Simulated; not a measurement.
**LuCuS2**

Computed with an electronic-structure code (plane waves, PAW, 420 eV cutoff): PBE, scalar-relativistic, no spin polarisation, 10×10×6 k-mesh, Gaussian smearing of 0.05 eV; PAW files: the program's generated set soft_2.

```yaml
crystal:
  lattice:
    - [3.86396, 0.00000, 0.00000]
    - [-1.93198, 3.34629, 0.00000]
    - [0.00000, 0.00000, 6.09924]
  atoms:
    - { symbol: Cu, position: [0.66667, 0.33333, 0.39572] }
    - { symbol: Lu, position: [0.33333, 0.66667, 0.00331] }
    - { symbol: S, position: [0.66667, 0.33333, 0.77342] }
    - { symbol: S, position: [0.00000, 0.00000, 0.27055] }
```

The chain of runs began from a structure of the Materials Project database, expanded in volume; all values here are this work's own. Such entries can be computed or ordered models and not known phases.

The cell has space group P3m1 (read at 0.01 Å). In it the stress is 0.01, 0.01, -0.01, 0.00, 0.00, 0.00 GPa and the largest force component 0.005 eV/Å. Each change below starts from this cell, without further relaxation. Stress is in GPa, positive in compression, in the order xx, yy, zz, yz, xz, xy; energies are counted from the cell above.

**Question.** What happens when atom 2 (Lu) is moved by 0.02 Å along z?

**Answer.** The energy changes by 2.1 meV per cell, and the force on it along the shift is -0.208 eV/Å (−F/u = 10.38 eV/Å²). Stress: -0.09, -0.09, -0.08, 0.00, 0.00, 0.00. The gap on the mesh goes from 1.39 eV to 1.40 eV.
| atom | Fx (eV/Å) | Fy | Fz |
| --- | --- | --- | --- |
| Cu1 | 0.000 | 0.000 | 0.031 |
| Lu2 | 0.000 | 0.000 | -0.208 |
| S3 | 0.000 | 0.000 | 0.106 |
| S4 | 0.000 | 0.000 | 0.071 |
In a harmonic crystal the energy would rise by −½F·u = ½ × 10.38 × 0.02² eV = 2.1 meV, which matches.

**Question.** What happens when atom 4 (S) is moved by 0.20 Å along z?

**Answer.** The energy changes by 111.5 meV per cell, and the force on it along the shift is -1.078 eV/Å (−F/u = 5.39 eV/Å²). Stress: -0.29, -0.29, -1.35, 0.00, 0.00, 0.00. The gap on the mesh goes from 1.39 eV to 1.08 eV.
```tsv
atom	Fx (eV/Å)	Fy	Fz
Cu1	0.000	0.000	-0.009
Lu2	0.000	0.000	0.553
S3	0.000	0.000	0.534
S4	0.000	0.000	-1.078
```
In a harmonic crystal the energy would rise by −½F·u = ½ × 5.39 × 0.20² eV = 107.8 meV, close to the run's value; the rest is anharmonic or numerical.

**Question.** What stress follows from an engineering strain of 3 % in xy, atoms carried along?

**Answer.** 0.10, 0.09, 0.03, 0.04, -0.64, -1.65 GPa; the energy changes by 12.2 meV per cell. The gap on the mesh goes from 1.39 eV to 1.33 eV.
| atom | Fx (eV/Å) | Fy | Fz |
| --- | --- | --- | --- |
| Cu1 | -0.063 | 0.003 | 0.002 |
| Lu2 | -0.088 | 0.003 | 0.004 |
| S3 | 0.106 | -0.005 | -0.009 |
| S4 | 0.046 | 0.000 | 0.003 |
The change of the stress over the strain gives a clamped-atom stiffness of about 55 GPa for this component.
In a harmonic crystal the energy would rise by V(½Cε² − σ₀ε), with σ₀ the stress of the unstrained cell, = 12.2 meV, which matches.

**Question.** What stress follows from an engineering strain of 2 % in yz, atoms carried along?

**Answer.** -0.40, 0.49, 0.03, -1.14, 0.00, 0.00 GPa; the energy changes by 5.6 meV per cell. The gap on the mesh goes from 1.39 eV to 1.34 eV.
```tsv
atom	Fx (eV/Å)	Fy	Fz
Cu1	0.000	-0.030	-0.003
Lu2	0.000	-0.059	0.001
S3	0.000	0.145	-0.007
S4	0.000	-0.056	0.009
```
The change of the stress over the strain gives a clamped-atom stiffness of about 57 GPa for this component.
In a harmonic crystal the energy would rise by V(½Cε² − σ₀ε), with σ₀ the stress of the unstrained cell, = 5.6 meV, which matches.

**Question.** All atoms and the cell are disturbed at random:
```
CELL_PARAMETERS angstrom
3.86554 -0.01285 0.04379
-1.94390 3.33073 -0.02109
0.06912 0.00146 6.16364
ATOMIC_POSITIONS crystal
Cu 0.66042 0.32474 0.39610
Lu 0.34210 0.67273 0.00212
S 0.66535 0.33448 0.76955
S 0.99879 0.00138 0.27524
```
Give the energy change, the stress and the forces.

**Answer.** 22.3 meV per cell; stress -0.48, 0.15, -1.51, -0.13, -1.22, -0.25 GPa. The gap on the mesh goes from 1.39 eV to 1.23 eV.
| atom | Fx (eV/Å) | Fy | Fz |
| --- | --- | --- | --- |
| Cu1 | -0.021 | 0.061 | -0.030 |
| Lu2 | -0.172 | -0.083 | 0.056 |
| S3 | 0.214 | 0.072 | 0.253 |
| S4 | -0.021 | -0.049 | -0.279 |

**Question.** All atoms and the cell are disturbed at random:
```
CELL_PARAMETERS angstrom
3.90648 0.01527 0.00955
-1.94002 3.33034 0.00560
0.01507 0.01891 6.18049
ATOMIC_POSITIONS crystal
Cu 0.66398 0.33042 0.39617
Lu 0.32802 0.66119 0.99989
S 0.66722 0.33416 0.77634
S 0.00744 0.00756 0.27060
```
Give the energy change, the stress and the forces.

**Answer.** 21.2 meV per cell; stress -1.57, -0.41, -2.10, -0.54, -0.34, -0.34 GPa. The gap on the mesh goes from 1.39 eV to 1.37 eV.
```tsv
atom	Fx (eV/Å)	Fy	Fz
Cu1	0.017	0.034	0.031
Lu2	0.007	0.060	0.242
S3	0.041	0.043	-0.211
S4	-0.065	-0.137	-0.061
```

Semilocal functionals underestimate band gaps, commonly by a third or more. No spin–orbit coupling, a notable omission for heavy elements.

Cost: 7 timed runs behind this (PBE single point; inputs of 4 atoms) took 18 s to 2.3 min of wall time each (median 77 s), on 2 threads of Arm Neoverse N1. Launch command: `dft run input.yaml --threads 2 --pin off --max-ram 2662MiB --backend cpu --events-out ev --progress --plain --runs-dir out`. The hosts were shared, and the program was a development build.
